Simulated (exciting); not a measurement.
# Al (P6_3/mmc) in exciting: notebook

The runs below take Al through equation of state, with LDA-GL.

All numbers are computed with exciting (release sodium); they aren't measurements. Logs are shortened: lines on timing, memory, paths and dates and some standing lists are left out, and cuts for length are marked.

### 1 Starting point

It takes space group P6_3/mmc (No. 194, hexagonal). The conventional cell has a = 2.812 Å, b = 2.812 Å, c = 4.867 Å, α = 90.00°, β = 90.00°, γ = 120.00°. Around Al (site symmetry -6m2) lie 12 Al at 2.81 to 2.93 Å.

This isn't the form of Al at room conditions, which is fcc.

### 2 Equation of state, LDA-GL, 15.67 Å³/atom (volume scaled by 0.94)

input.xml reads:

```xml
<input>
  <title>Al</title>
  <structure speciespath="./" tshift="false">
    <crystal scale="1.88972612463">
      <basevect>2.755042193700 0.000000000000 0.000000000000</basevect>
      <basevect>-1.377521096800 2.385936528200 0.000000000000</basevect>
      <basevect>0.000000000000 0.000000000000 4.767498653200</basevect>
    </crystal>
    <species speciesfile="Al.xml" rmt="2">
      <atom coord="0.333333333300 0.666666666700 0.250000000000"/>
      <atom coord="0.666666666700 0.333333333300 0.750000000000"/>
    </species>
  </structure>
  <groundstate do="fromscratch" ngridk="9 9 5" rgkmax="7.5" gmaxvr="14" lmaxapw="10" lmaxmat="10" lmaxvr="8" stype="Gaussian" swidth="0.00036749" nempty="10" ValenceRelativity="iora*" epsengy="1e-05" epspot="1e-05" maxscl="60" outputlevel="high">
    <libxc exchange="XC_LDA_X" correlation="XC_LDA_C_GL"/>
  </groundstate>
</input>
```

Potentials or basis: all-electron LAPW+lo, shipped species files, valence relativity iora*.

Started as:

```
$ OMP_NUM_THREADS=1 exciting_smp
```

INFO.OUT:

```text
================================================================================
EXCITING SODIUM started
[... 10 lines left out ...]

 Lattice vectors (cartesian) :
      5.2062752079      0.0000000000      0.0000000000
     -2.6031376039      4.5087665890      0.0000000000
      0.0000000000      0.0000000000      9.0092667541

 Reciprocal lattice vectors (cartesian) :
      1.2068484773      0.6967742932     -0.0000000000
      0.0000000000      1.3935485865      0.0000000000
      0.0000000000     -0.0000000000      0.6974136163

 Unit cell volume                           :     211.4824440675
 Brillouin zone volume                      :       1.1729116076

 Species :    1 (Al)
     parameters loaded from                 :    Al.xml
     name                                   :    aluminium
     nuclear charge                         :     -13.00000000
     electronic charge                      :      13.00000000
     atomic mass                            :   49184.33493000
     muffin-tin radius                      :       2.00000000
     # of radial points in muffin-tin       :     300

     atomic positions (lattice) :
       1 :   0.33333333  0.66666667  0.25000000
       2 :   0.66666667  0.33333333  0.75000000

 Total number of atoms per unit cell        :       2

 Spin treatment                             :    spin-unpolarised

 Number of Bravais lattice symmetries       :      24
 Number of crystal symmetries               :      12

 k-point grid                               :       9    9    5
 Total number of k-points                   :      50
 k-point set is reduced with crystal symmetries

 R^MT_min * |G+k|_max (rgkmax)              :       7.50000000
 Species with R^MT_min                      :       1 (Al)
 Maximum |G+k| for APW functions            :       3.75000000
 Maximum |G| for potential and density      :      14.00000000
 Polynomial order for pseudochg. density    :       9

 G-vector grid sizes                        :      24    24    45
 Total number of G-vectors                  :    9803

 Maximum angular momentum used for
     APW functions                          :      10
     computing H and O matrix elements      :      10
     potential and density                  :       8
     inner part of muffin-tin               :       2

 Total nuclear charge                       :     -26.00000000
 Total electronic charge                    :      26.00000000
 Total core charge                          :       8.00000000
 Total valence charge                       :      18.00000000

 Effective Wigner radius, r_s               :       1.24758685

 Number of empty states                     :      10
 Total number of valence states             :      20

 Maximum Hamiltonian size                   :     212
 Maximum number of plane-waves              :     198
 Total number of local-orbitals             :      14

 Exchange-correlation type                  :     100
     libxc; exchange: Slater exchange; correlation: Gunnarson & Lundqvist (see libxc for references)

 Smearing scheme                            :    Gaussian
 Smearing width                             :       0.00036749

 Using multisecant Broyden potential mixing
[... 6 lines left out ...]
* Groundstate module started                                                   *
********************************************************************************
 Output level for this task is set to high

++++++++++++++++++++++++++++++++++++++++++++++++++++++++++++++++++++++++++++++++
[... 5 lines left out ...]
+ SCF iteration number :    1                                                  +
++++++++++++++++++++++++++++++++++++++++++++++++++++++++++++++++++++++++++++++++
 Total energy                               :      -483.42802921
 _______________________________________________________________
 Fermi energy                               :         0.27362162
 Kinetic energy                             :       484.99491959
 Coulomb energy                             :      -932.55275886
 Exchange energy                            :       -33.43156982
 Correlation energy                         :        -2.43862012
 Sum of eigenvalues                         :      -257.50578086
 Effective potential energy                 :      -742.50070045
 Coulomb potential energy                   :      -695.22318893
 xc potential energy                        :       -47.27751152
 Hartree energy                             :       149.29543513
 Electron-nuclear energy                    :      -993.81405920
 Nuclear-nuclear energy                     :       -88.03413480
 Madelung energy                            :      -584.94116440
 Core-electron kinetic energy               :         0.00000000

 DOS at Fermi energy (states/Ha/cell)       :       165.83655695

 Electron charges :
     core                                   :         8.00000000
     core leakage                           :         0.00290683
     valence                                :        18.00000000
     interstitial                           :         4.17067086
     charge in muffin-tin spheres :
                  atom     1    Al          :        10.91466457
                  atom     2    Al          :        10.91466457
     total charge in muffin-tins            :        21.82932914
     total charge                           :        26.00000000

++++++++++++++++++++++++++++++++++++++++++++++++++++++++++++++++++++++++++++++++
+ SCF iteration number :    2                                                  +
++++++++++++++++++++++++++++++++++++++++++++++++++++++++++++++++++++++++++++++++
 Total energy                               :      -483.71124483
 _______________________________________________________________
 Fermi energy                               :         0.27282076
 Kinetic energy                             :       484.82386737
 Coulomb energy                             :      -932.65627551
 Exchange energy                            :       -33.43994086
 Correlation energy                         :        -2.43889583
 Sum of eigenvalues                         :      -257.71398226
 Effective potential energy                 :      -742.53784963
 Coulomb potential energy                   :      -695.24889448
 xc potential energy                        :       -47.28895515
 Hartree energy                             :       149.37324623
 Electron-nuclear energy                    :      -993.99538695
 Nuclear-nuclear energy                     :       -88.03413480
 Madelung energy                            :      -585.03182827
 Core-electron kinetic energy               :         0.00000000
[... 277 lines left out ...]
++++++++++++++++++++++++++++++++++++++++++++++++++++++++++++++++++++++++++++++++
+ SCF iteration number :   10                                                  +
++++++++++++++++++++++++++++++++++++++++++++++++++++++++++++++++++++++++++++++++
 Total energy                               :      -484.29572849
 _______________________________________________________________
 Fermi energy                               :         0.27068552
 Kinetic energy                             :       484.41138538
 Coulomb energy                             :      -932.81360386
 Exchange energy                            :       -33.45410796
 Correlation energy                         :        -2.43940205
 Sum of eigenvalues                         :      -258.16469792
 Effective potential energy                 :      -742.57608330
 Coulomb potential energy                   :      -695.26771958
 xc potential energy                        :       -47.30836371
 Hartree energy                             :       149.51174948
 Electron-nuclear energy                    :      -994.29121855
 Nuclear-nuclear energy                     :       -88.03413480
 Madelung energy                            :      -585.17974407
 Core-electron kinetic energy               :         0.00000000

 DOS at Fermi energy (states/Ha/cell)       :       165.83619989

 Electron charges :
     core                                   :         8.00000000
     core leakage                           :         0.00283065
     valence                                :        18.00000000
     interstitial                           :         4.15095993
     charge in muffin-tin spheres :
                  atom     1    Al          :        10.92452004
                  atom     2    Al          :        10.92452004
     total charge in muffin-tins            :        21.84904007
     total charge                           :        26.00000000

 RMS change in effective potential (target) :  0.133244E-07  ( 0.100000E-04)
 Absolute change in total energy   (target) :  0.361793E-06  ( 0.100000E-04)
 Charge distance                   (target) :  0.449227E-07  ( 0.100000E-04)

++++++++++++++++++++++++++++++++++++++++++++++++++++++++++++++++++++++++++++++++
| Convergency criteria checked for the last 2 iterations                       +
| Convergence targets achieved. Performing final SCF iteration                 +
++++++++++++++++++++++++++++++++++++++++++++++++++++++++++++++++++++++++++++++++
 Total energy                               :      -484.29572792
 _______________________________________________________________
 Fermi energy                               :         0.27068553
 Kinetic energy                             :       484.41138558
 Coulomb energy                             :      -932.81360351
 Exchange energy                            :       -33.45410794
 Correlation energy                         :        -2.43940204
 Sum of eigenvalues                         :      -258.16469758
 Effective potential energy                 :      -742.57608316
 Coulomb potential energy                   :      -695.26771948
 xc potential energy                        :       -47.30836368
 Hartree energy                             :       149.51174924
 Electron-nuclear energy                    :      -994.29121795
 Nuclear-nuclear energy                     :       -88.03413480
 Madelung energy                            :      -585.17974377
 Core-electron kinetic energy               :         0.00000000

 DOS at Fermi energy (states/Ha/cell)       :       165.83692338

 Electron charges :
     core                                   :         8.00000000
     core leakage                           :         0.00283065
     valence                                :        18.00000000
     interstitial                           :         4.15095994
     charge in muffin-tin spheres :
                  atom     1    Al          :        10.92452003
                  atom     2    Al          :        10.92452003
     total charge in muffin-tins            :        21.84904006
     total charge                           :        26.00000000

++++++++++++++++++++++++++++++++++++++++++++++++++++++++++++++++++++++++++++++++
[... 9 lines left out ...]
| EXCITING SODIUM stopped                                                      =
================================================================================
```

It took 15 s on 1 thread of AMD EPYC 9R45 (Zen 5), shared host; peak memory 0.13 GiB.

Results:

```yaml
Free_energy: -13178.3584 eV
Band_gap_on_the_k_mesh: none (metal or under the smearing width)
All_electrons_inside_the_program's_atomic_spheres: Al 10.92 (radii Al 2.0 bohr)
```

### 3 Equation of state, LDA-GL, 16.00 Å³/atom (volume scaled by 0.96)

Changes to input.xml since step 2:

```diff
@@ -4,5 +4,5 @@
     <crystal scale="1.88972612463">
-      <basevect>2.755042193700 0.000000000000 0.000000000000</basevect>
-      <basevect>-1.377521096800 2.385936528200 0.000000000000</basevect>
-      <basevect>0.000000000000 0.000000000000 4.767498653200</basevect>
+      <basevect>2.774444538600 0.000000000000 0.000000000000</basevect>
+      <basevect>-1.387222269200 2.402739451800 0.000000000000</basevect>
+      <basevect>0.000000000000 0.000000000000 4.801073693600</basevect>
     </crystal>
```

Potentials or basis: all-electron LAPW+lo, shipped species files, valence relativity iora*.

Started as:

```
$ OMP_NUM_THREADS=1 exciting_smp
```

Wall time 17 s (1 thread of AMD EPYC 9R45 (Zen 5), shared host); peak memory 0.13 GiB.

Results (log left out):

* Free energy: -13178.3541 eV
* Band gap on the k mesh: none (metal or under the smearing width)
* All electrons inside the program's atomic spheres: Al 10.91 (radii Al 2.0 bohr)

### 4 Equation of state, LDA-GL, 16.34 Å³/atom (volume scaled by 0.98)

Changes to input.xml since step 3:

```diff
@@ -4,5 +4,5 @@
     <crystal scale="1.88972612463">
-      <basevect>2.774444538600 0.000000000000 0.000000000000</basevect>
-      <basevect>-1.387222269200 2.402739451800 0.000000000000</basevect>
-      <basevect>0.000000000000 0.000000000000 4.801073693600</basevect>
+      <basevect>2.793579243500 0.000000000000 0.000000000000</basevect>
+      <basevect>-1.396789621700 2.419310592300 0.000000000000</basevect>
+      <basevect>0.000000000000 0.000000000000 4.834185593000</basevect>
     </crystal>
```

Started as:

```
$ OMP_NUM_THREADS=1 exciting_smp
```

Run time: 18 s. Hardware: 1 thread of AMD EPYC 9R45 (Zen 5), shared host; peak memory 0.13 GiB.

It converged, with:

* Free energy: -13178.3425 eV
* Band gap on the k mesh: none (metal or under the smearing width)
* All electrons inside the program's atomic spheres: Al 10.90 (radii Al 2.0 bohr)

### 5 Equation of state, LDA-GL, 16.67 Å³/atom

Changes to input.xml since step 4:

```diff
@@ -4,5 +4,5 @@
     <crystal scale="1.88972612463">
-      <basevect>2.793579243500 0.000000000000 0.000000000000</basevect>
-      <basevect>-1.396789621700 2.419310592300 0.000000000000</basevect>
-      <basevect>0.000000000000 0.000000000000 4.834185593000</basevect>
+      <basevect>2.812455351500 0.000000000000 0.000000000000</basevect>
+      <basevect>-1.406227675700 2.435657781400 0.000000000000</basevect>
+      <basevect>0.000000000000 0.000000000000 4.866850000000</basevect>
     </crystal>
```

Started as:

```
$ OMP_NUM_THREADS=1 exciting_smp
```

Wall time 20 s (1 thread of AMD EPYC 9R45 (Zen 5), shared host); peak memory 0.13 GiB.

It converged, with:

```
Free energy                                       : -13178.3259 eV
Band gap on the k mesh                            : none (metal or under the smearing width)
All electrons inside the program's atomic spheres : Al 10.89 (radii Al 2.0 bohr)
```

### 6 Equation of state, LDA-GL, 17.00 Å³/atom (volume scaled by 1.02)

Changes to input.xml since step 5:

```diff
@@ -4,5 +4,5 @@
     <crystal scale="1.88972612463">
-      <basevect>2.812455351500 0.000000000000 0.000000000000</basevect>
-      <basevect>-1.406227675700 2.435657781400 0.000000000000</basevect>
-      <basevect>0.000000000000 0.000000000000 4.866850000000</basevect>
+      <basevect>2.831081426400 0.000000000000 0.000000000000</basevect>
+      <basevect>-1.415540713200 2.451788435500 0.000000000000</basevect>
+      <basevect>0.000000000000 0.000000000000 4.899081734000</basevect>
     </crystal>
```

Potentials or basis: all-electron LAPW+lo, shipped species files, valence relativity iora*.

Started as:

```
$ OMP_NUM_THREADS=1 exciting_smp
```

Wall time 19 s (1 thread of AMD EPYC 9R45 (Zen 5), shared host); peak memory 0.13 GiB.

It converged, with:

```
Free energy                                       : -13178.3025 eV
Band gap on the k mesh                            : none (metal or under the smearing width)
All electrons inside the program's atomic spheres : Al 10.88 (radii Al 2.0 bohr)
```

### 7 Equation of state, LDA-GL, 17.34 Å³/atom (volume scaled by 1.04)

Changes to input.xml since step 6:

```diff
@@ -4,5 +4,5 @@
     <crystal scale="1.88972612463">
-      <basevect>2.831081426400 0.000000000000 0.000000000000</basevect>
-      <basevect>-1.415540713200 2.451788435500 0.000000000000</basevect>
-      <basevect>0.000000000000 0.000000000000 4.899081734000</basevect>
+      <basevect>2.849465587200 0.000000000000 0.000000000000</basevect>
+      <basevect>-1.424732793500 2.467709585700 0.000000000000</basevect>
+      <basevect>0.000000000000 0.000000000000 4.930894844500</basevect>
     </crystal>
```

Started as:

```
$ OMP_NUM_THREADS=1 exciting_smp
```

Wall time 19 s (1 thread of AMD EPYC 9R45 (Zen 5), shared host); peak memory 0.13 GiB.

The run converged. Its results:

```yaml
Free_energy: -13178.2741 eV
Band_gap_on_the_k_mesh: none (metal or under the smearing width)
All_electrons_inside_the_program's_atomic_spheres: Al 10.87 (radii Al 2.0 bohr)
```

### 8 Equation of state, LDA-GL, 17.67 Å³/atom (volume scaled by 1.06)

Changes to input.xml since step 7:

```diff
@@ -4,5 +4,5 @@
     <crystal scale="1.88972612463">
-      <basevect>2.849465587200 0.000000000000 0.000000000000</basevect>
-      <basevect>-1.424732793500 2.467709585700 0.000000000000</basevect>
-      <basevect>0.000000000000 0.000000000000 4.930894844500</basevect>
+      <basevect>2.867615538900 0.000000000000 0.000000000000</basevect>
+      <basevect>-1.433807769400 2.483427904900 0.000000000000</basevect>
+      <basevect>0.000000000000 0.000000000000 4.962302664800</basevect>
     </crystal>
```

Started as:

```
$ OMP_NUM_THREADS=1 exciting_smp
```

Run time: 19 s. Hardware: 1 thread of AMD EPYC 9R45 (Zen 5), shared host; peak memory 0.13 GiB.

The run converged. Its results:

* Free energy: -13178.2416 eV
* Band gap on the k mesh: none (metal or under the smearing width)
* All electrons inside the program's atomic spheres: Al 10.86 (radii Al 2.0 bohr)

### 9 Equation of state, LDA-GL

Potentials or basis: all-electron LAPW+lo, shipped species files, valence relativity iora*.

No new run: the results of the series are fitted here.

What came out:

- Equilibrium volume: outside the volumes run

Energy against volume, from the lowest point:
```tsv
volume (Å³/atom)	energy (meV/atom)
15.669	0.00
16.003	2.15
16.336	7.94
16.669	16.23
17.003	27.96
17.336	42.14
17.670	58.39
```

Caveat: the minimum lies near or beyond the end of the volumes run.
